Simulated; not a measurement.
## Be₂C: reading a single point

```
CELL_PARAMETERS angstrom
0.00000 2.17608 2.17608
2.17608 0.00000 2.17608
2.17608 2.17608 0.00000
ATOMIC_POSITIONS crystal
Be 0.25000 0.25000 0.25000
Be 0.75000 0.75000 0.75000
C 0.00000 0.00000 0.00000
```

Single point with r2SCAN, no spin polarisation. Cutoff 500 eV, PAW datasets, 10×10×10 Γ-centred k mesh, fermi-dirac filling (width 0.1 eV).

Problem. What is the formation energy?

Solution. -0.29 eV an atom against the elements' usual phases (free molecules for gases, crystals otherwise, with no correction for O₂ or N₂), so it is bound against them; other compounds may still compete. Relaxing would lower it.

Problem. Is the cell too large or too small?

Solution. The pressure is -4.3 GPa (compression positive), so with the atoms held at these fractions the cell would first shrink.

Problem. Are the atoms at rest?

Solution. The forces vanish by the symmetry of the sites.

Problem. Metal or insulator? Give the gap.

Solution. The gap is 1.52 eV, indirect (the least direct gap found is 4.60 eV).

Origin: a database entry at a rescaled volume.

The run behind this (3 atoms in its input) took 23 s of wall time on one thread (processor not recorded). The program was a development build.
